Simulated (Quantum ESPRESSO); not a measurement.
The system is Te2W.

```xyz
12
Lattice="3.4960 0.0000 0.0000 0.0000 6.2820 0.0000 0.0000 0.0000 14.0700" Properties=species:S:1:pos:R:3 pbc="T T T"
W     0.0000    5.6569    7.0350
W     1.7480    0.6251    0.0000
W     1.7480    3.4011    7.2446
W     0.0000    2.8809    0.2096
Te    1.7480    5.0269    5.0652
Te    0.0000    1.2551   12.1002
Te    0.0000    5.3504    1.5575
Te    1.7480    0.9316    8.5925
Te    1.7480    2.2358    2.1823
Te    0.0000    4.0462    9.2173
Te    0.0000    1.8475    5.6772
Te    1.7480    4.4345   12.7122
```

```yaml
Program: Quantum ESPRESSO 7.5
Task: single point
Functional: PBE
Potentials_or_basis: SSSP 1.3 efficiency PBE
Cutoff: 748 eV
Density_cutoff: 5987 eV
k_mesh: 8 × 5 × 2
Occupations: fermi-dirac, width 0.05 eV
Spin: no spin polarisation
```

On this cell: pressure 3.4 GPa; largest force 0.442 eV/Å; band gap on the k mesh none (metal or under the smearing width).

The same run follows on a disturbed copy (atoms moved at random, drawn with an rms of 0.05 Å):

```
W Te
1.0
     3.49600    0.00000    0.00000
     0.00000    6.28200    0.00000
     0.00000    0.00000   14.07000
W Te
4 8
Cartesian
  0.0048 5.6486 7.0460
  1.7235 0.6179 0.0573
  1.7313 3.4408 7.2219
  -0.0216 2.8789 0.2139
  1.7859 4.9964 5.0681
  -0.0090 1.2705 12.1175
  0.0160 5.3550 1.5607
  1.7151 0.9879 8.5677
  1.7182 2.2035 2.1709
  0.0026 4.0933 9.1746
  0.0182 1.8830 5.6888
  1.7613 4.4413 12.6970
```

Question: What does the disturbed cell give?

Answer: The energy (extrapolated to zero smearing) moves by +15.2 meV/atom; pressure 4.4 GPa; largest force 1.421 eV/Å; band gap on the k mesh none (metal or under the smearing width).

Forces in eV/Å, atoms in the order of the input:
```
W    0.075  0.939 -0.941
W    0.236 -0.057 -1.400
W    0.224 -0.474  0.446
W    0.075  0.077  0.100
Te  -0.221  0.565 -0.774
Te  -0.050 -0.297 -0.202
Te  -0.208 -0.253  0.395
Te   0.184 -0.268  0.295
Te   0.099  0.511  1.009
Te  -0.129 -0.415  1.220
Te  -0.140 -0.343 -0.261
Te  -0.146  0.014  0.113
```

Stress tensor (GPa, compression positive):
```
 3.26  0.15  0.41
 0.15  4.35 -0.36
 0.41 -0.36  5.68
```

Caveats: this functional lacks dispersion, which binds the layers, so the pressure and a relaxed spacing across them are unreliable (some runs).

Of two timed runs behind this (PBE single point; inputs of 12 atoms), the shorter took 6.3 min of wall time and the longer 11 min, on 2 MPI ranks of Intel Xeon 6975P-C (Granite Rapids). Launch command: `OMP_NUM_THREADS=1 mpirun -n 2 pw.x -nk 2 -in pw.in > pw.out`. The hosts were shared with other jobs.
